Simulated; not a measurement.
MgAu: pressure against volume

MgAu, Pm-3m, a = 3.306 Å. The structure is a COD entry; whether it is the stable form wasn't checked. The program: PBE, PAW, 420 eV, Γ-centred 14×14×14 mesh on 2 atoms, Gaussian smearing 0.10 eV; no spin polarisation. Symmetry fixes shape and atoms, so the cell is only scaled; pressure is positive in compression.

| V (Å³/atom) | P (GPa) |
| --- | --- |
| 15.892 | 14.31 |
| 16.434 | 9.74 |
| 16.975 | 5.91 |
| 17.517 | 2.70 |
| 18.059 | 0.01 |
| 18.601 | -2.25 |
| 19.142 | ? |
| 19.865 | -6.19 |

**Question.** Take V0 = 18.059 Å³/atom, count pressures from its P0 = 0.01 GPa, fit the third-order Birch–Murnaghan form to the other rows, and predict the missing pressure.

**Answer.** With the Eulerian strain f = ½[(V0/V)^(2/3) − 1] and y = (P − P0)/[3f(1 + 2f)^(5/2)], the form is the line y = B0 + 1.5 B0 (B0′ − 4) f. Rows (f, y): 0.04448, 86.6; 0.03244, 85.4; 0.02107, 84.2; 0.01026, 83.1; -0.00976, 81.1; -0.03078, 78.7. Means f = 0.01128, y = 83.183; Σ(Δf)² = 0.003859, ΣΔfΔy = 0.4028; the slope is their ratio. y = 82.01 + 104.4 f GPa, so B0 = 82.0 GPa and B0′ = 4 + 2 × (104.4)/(3 × 82.01) = 4.85. At V = 19.142, f = -0.01904, y = 80.02 and P = -4.14 GPa. The run gave -4.14 GPa, the same to the digits shown.

Spin–orbit coupling is left out, which can shift energies with elements as heavy as these.

Wall time of the runs with 2 atoms in the input, where recorded: PBE single point (7 runs), 1.6 to 2.1 s each on one thread (processor not recorded); PBE cell relaxation, 5.7 s on 4 threads of Arm Neoverse V1. This isn't a like-for-like benchmark. Some hosts were shared with other jobs. The program was a development build.
